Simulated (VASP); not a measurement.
# AgCl: convergence, molecular dynamics at constant energy

AgCl, Fm-3m (no. 225), 8 atoms in the cell. PBE, molecular dynamics; PAW potentials Ag, Cl (PBE set). VASP 6.6.1.

Wanted: spread of the conserved energy within 0.5 meV/atom; rise of the mean potential energy above the start within 2 meV/atom; mean pressure within 0.5 GPa.

Ensemble: NVE; Starting temperature (K): 1000.

POSCAR:
```
AgCl
1.0
    5.4700000000      0.0000000000      0.0000000000
    0.0000000000      5.4700000000      0.0000000000
    0.0000000000      0.0000000000      5.4700000000
Ag Cl
4 4
Direct
    0.0000000000      0.0000000000      0.0000000000
    0.0000000000      0.5000000000      0.5000000000
    0.5000000000      0.0000000000      0.5000000000
    0.5000000000      0.5000000000      0.0000000000
    0.5000000000      0.0000000000      0.0000000000
    0.5000000000      0.5000000000      0.5000000000
    0.0000000000      0.0000000000      0.5000000000
    0.0000000000      0.5000000000      0.0000000000
```

The series start from Time step (fs): 2; Electronic threshold (eV): 1e-5; Cutoff (eV): 260; Precision and projection: Accurate, reciprocal space. Each series keeps the choices made before it, and each single choice may use up half of a tolerance.

## Time step (fs)

| Time step (fs) | Spread of the conserved energy (meV/atom) | Rise of the mean potential energy above the start (meV/atom) | Mean pressure (GPa) | Time (s) |
|---|---|---|---|---|
| 6 | 0.93 | 42.7 | 3.75 | 26 |
| 4 | 0.50 | 42.6 | 3.73 | 36 |
| 3 | 0.25 | 42.5 | 3.71 | 44 |
| 2 | 0.11 | 42.8 | 3.72 | 68 |
| 1 (reference) | 0.05 | 42.9 | 3.72 | 112 |

Chosen: 2, the loosest value from which every tighter one stays within half of the tolerance.

## Electronic threshold (eV)

| Electronic threshold (eV) | Spread of the conserved energy (meV/atom) | Rise of the mean potential energy above the start (meV/atom) | Mean pressure (GPa) | Time (s) |
|---|---|---|---|---|
| 0.001 | 0.41 | 42.9 | 3.73 | 45 |
| 0.0001 | 0.09 | 42.8 | 3.72 | 48 |
| 1e-5 | 0.11 | 42.8 | 3.72 | 68 |
| 1e-6 | 0.09 | 42.8 | 3.72 | 51 |
| 1e-7 (reference) | 0.09 | 42.8 | 3.72 | 66 |

Chosen: 0.0001.

## Cutoff (eV)

| Cutoff (eV) | Spread of the conserved energy (meV/atom) | Rise of the mean potential energy above the start (meV/atom) | Mean pressure (GPa) | Time (s) |
|---|---|---|---|---|
| 200 | 0.09 | 42.5 | -23.34 | 47 |
| 240 | 0.09 | 42.5 | 0.51 | 42 |
| 260 | 0.09 | 42.8 | 3.72 | 48 |
| 300 | 0.10 | 43.0 | 4.95 | 56 |
| 340 | 0.10 | 42.9 | 4.87 | 73 |
| 380 (reference) | 0.11 | 42.9 | 4.99 | 77 |

Chosen: 300.

## Precision and projection

| Precision and projection | Spread of the conserved energy (meV/atom) | Rise of the mean potential energy above the start (meV/atom) | Mean pressure (GPa) | Time (s) |
|---|---|---|---|---|
| Accurate, reciprocal space | 0.10 | 43.0 | 4.95 | 56 |
| Accurate, Auto | 0.10 | 43.0 | 4.95 | 69 |
| Normal, Auto | 0.12 | 42.9 | 4.96 | 37 |
| Single, Auto | 0.09 | 43.2 | 4.96 | 36 |
| Low, On | 3.97 | 14.9 | 5.92 | 30 |

Chosen: Single, Auto, the fastest of those that stay within half of the tolerance.

## All choices together

| Input | Spread of the conserved energy (meV/atom) | Rise of the mean potential energy above the start (meV/atom) | Mean pressure (GPa) | Time (s) |
|---|---|---|---|---|
| defaults with a 3 fs step (naive) | 5.37 | 51.4 | -5.13 | 19 |
| chosen settings | 0.09 | 43.2 | 4.96 | 36 |
| reference settings throughout | 0.02 | 43.1 | 4.99 | 146 |

The tolerance is met.

The naive input against the chosen one: 1 × 1 × 1 k points instead of 2 × 2 × 2; PREC left to the program instead of Single; ENCUT left to the program instead of 300; EDIFF left to the program instead of 0.0001; NELMIN left to the program instead of 4; ALGO left to the program instead of Normal; LREAL left to the program instead of Auto; LASPH left to the program instead of yes; ISMEAR left to the program instead of 0.

## The input

INCAR:
```
SYSTEM = AgCl
ALGO     = Normal         ! electronic algorithm
ANDERSEN_PROB= 0.0          
EDIFF    = 1E-4           ! SCF threshold, eV
ENCUT    = 300            ! plane-wave cutoff, eV
GGA      = PE             ! functional
IBRION   = 0              ! ionic algorithm
ISIF     = 2              ! what is computed and relaxed
ISMEAR   = 0              ! smearing method
ISYM     = 0            
KPAR     = 4            
LASPH    = .True.         ! aspherical terms in the spheres
LCHARG   = .False.        ! write CHGCAR
LREAL    = Auto         
LWAVE    = .False.        ! write WAVECAR
MDALGO   = 1            
NELM     = 60             ! most SCF steps
NELMIN   = 4            
NSW      = 40             ! ionic steps
POTIM    = 2.0            ! step
PREC     = Single         ! precision mode
RANDOM_SEED= 929658 0 0   
SIGMA    = 0.05           ! smearing width, eV
TEBEG    = 1000          
```

KPOINTS:
```
k-points
0
Monkhorst-Pack
  2 2 2
```

Commands:
```
cat potpaw_PBE.64/Ag/POTCAR potpaw_PBE.64/Cl/POTCAR > POTCAR
mpirun -np 4 vasp_std > vasp.out
```

Limits: 80 fs of 8 atoms are too short for converged averages; so short a run can't show a slow drift of the energy; NELMIN = 4 forces that many electronic steps, so a loose EDIFF looks better here than it is; the cell is only 5.5 Å across, so each atom moves in step with near copies of itself.

The chosen input took VASP 6.6.1 36 s on 4 cores (Intel Xeon 6975P-C (Granite Rapids)), a shared host.

## An input that fails: no time step given

VASP's message: Fatal error! IBRION=0, but no entry for POTIM on file INCAR. MUST be specified!.

Changes against the starting input:
```
- POTIM = 2.0
```
